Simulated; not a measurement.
A plane-wave DFT run (scalar-relativistic PAW potentials unless the input names others): input and command.

```yaml
crystal:
  lattice:
    - [3.8404596166, 0.0, 0.0]
    - [0.0, 3.8404596166, 0.0]
    - [0.0, 0.0, 3.8404596166]
  atoms:
    - { symbol: Sc, position: [0.0, 0.0, 0.0] }
    - { symbol: Pd, position: [0.0, 0.5, 0.5] }
    - { symbol: Pd, position: [0.5, 0.0, 0.5] }
    - { symbol: Pd, position: [0.5, 0.5, 0.0] }
basis:
  ecutwfc: 420
  ecutrho_ratio: 2
kpoints:
  mp_grid: { grid: [10, 10, 10] }
hamiltonian:
  xc: pbe
scf:
  occupations: { method: gaussian, width: 0.1 }
  max_iter: 100
output:
  forces: true
  eigenvalues: true
  stress: true
```

```bash
dft run input.yaml --threads 1 --pin off --max-ram 2560MiB --backend cpu --events-out ev --progress --plain --runs-dir out
```

Abridged log:
```
Warning: basis.ecutrho_ratio = 2 (ecutrho = 840 eV) is below the records' recommended 1680 eV
settings of this run that can trade accuracy for cost: basis.ecutrho_ratio < 4. Do not mix this run's numbers with those of runs without the same settings; the input reference describes each key
Pseudopotentials: kind: paw
Pseudopotential: Sc, paw, valence charge 11, recommended cutoff 420 eV (normal)
Pseudopotential: Pd, paw, valence charge 18, recommended cutoff 420 eV (normal)
Functional definition: PBE
Crystal: 4 atoms, lattice volume = 56.643 Å³
Basis set: ecut = 420 eV, 1141 PW (Γ), exchange–correlation on 48×48×48 points (8 copies of the dense FFT grid, shifted against one another)
Bands: 39, of which v1, the nominal top of the filled ones, is band 33 counted from 1 (32 counted from 0)
Symmetry: 48 space group operations
Space group: Pm-3m (ITA 221), of the structure as read, at distance tolerance 3.8e-5 Å
k-points: 56 of 1000
Initial density: superposition of atomic densities (neutral atoms: chi_scale 0, normalization atom), corrected by the library's trained network
Initial wavefunctions: pseudopotential atomic-orbital guess
Functional: x = pbe(κ = 0.804, μ = 0.21951497), c = pbe(β = 0.06672455)
SCF iter   1: F=—  HF=-23057.223014 eV  |F-HF|=—  |Δ(HF+E_count)|=         —  Δρ=3.38e-3  dr2=5.42e-3  ethr=1.77e-3  ⟨swp⟩=5.2  Hψ=7541  notcnv=0
SCF iter   2: F=—  HF=-23057.222886 eV  |F-HF|=—  |Δ(HF+E_count)|=   1.28e-4  Δρ=1.89e-3  dr2=2.38e-3  ethr=8.33e-6  ⟨swp⟩=1.4  Hψ=2696  notcnv=0
SCF iter   3: F=—  HF=-23057.222487 eV  |F-HF|=—  |Δ(HF+E_count)|=   3.99e-4  Δρ=3.70e-4  dr2=1.48e-4  ethr=3.67e-6  ⟨swp⟩=2.0  Hψ=2946  notcnv=0
SCF iter   4: F=—  HF=-23057.222456 eV  |F-HF|=—  |Δ(HF+E_count)|=   3.10e-5  Δρ=9.84e-5  dr2=6.67e-6  ethr=2.28e-7  ⟨swp⟩=2.0  Hψ=2989  notcnv=0
SCF iter   5: F=—  HF=-23057.222432 eV  |F-HF|=—  |Δ(HF+E_count)|=   2.40e-5  Δρ=1.99e-5  dr2=2.06e-7  ethr=1.03e-8  ⟨swp⟩=2.3  Hψ=2902  notcnv=0
SCF iter   6: F=-23057.222432 eV  HF=-23057.222432 eV  |F-HF|=3.80e-9  |Δ(HF+E_count)|=   2.50e-9  Δρ=4.62e-6  dr2=1.17e-8  ethr=1.54e-10  ⟨swp⟩=7.2  Hψ=7731  notcnv=0
SCF 1 converged in 6 iterations: F = -23057.222432 eV  dr2 = 1.17e-8
SCF converged after 6 iterations
Free energy (F): -23057.222432 eV
Harris-Foulkes:  -23057.222432 eV  (|F-HF|=3.80e-9)
Internal energy: -23057.209695 eV  (E = F + TS)
E sigma→0 (E₀):  -23057.216063 eV
Entropy (-TS):   -0.012737 eV (-3.184 meV/atom)
Fermi energy:    20.281446 eV
--- Forces (eV/Å), atoms counted from 1 ---
  atom   1  Sc     0.00000000     0.00000000     0.00000000
  atom   2  Pd     0.00000000     0.00000000     0.00000000
  atom   3  Pd     0.00000000     0.00000000     0.00000000
  atom   4  Pd     0.00000000     0.00000000     0.00000000
--- Stress (GPa, compression-positive) ---
       25.422323       0.000000       0.000000
        0.000000      25.422323       0.000000
        0.000000       0.000000      25.422323
  P = ⅓ Tr σ = 25.4223 GPa (254.223 kbar)
settings of this run that can trade accuracy for cost: basis.ecutrho_ratio < 4. Do not mix this run's numbers with those of runs without the same settings; the input reference describes each key
```

One setting here is unusual or wrong in general: a density cutoff too low for products of the waves, which reach up to 4 times the waves' cutoff (basis.ecutrho_ratio: not typed → 2). For this cell it did little harm to the result: the run converged in 6 SCF iterations (reference: 6) with an energy at zero smearing 0.81 meV/atom below the reference's, pressure 25.42 GPa, largest force 0.000 eV/Å, no gap on the mesh. A reference run from the same start on usual settings converged with pressure 25.31 GPa, largest force 0.000 eV/Å, no gap on the mesh.

Time: 8.1 s on 1 thread of Arm Neoverse V1, with other jobs on the host, peak memory 0.38 GiB.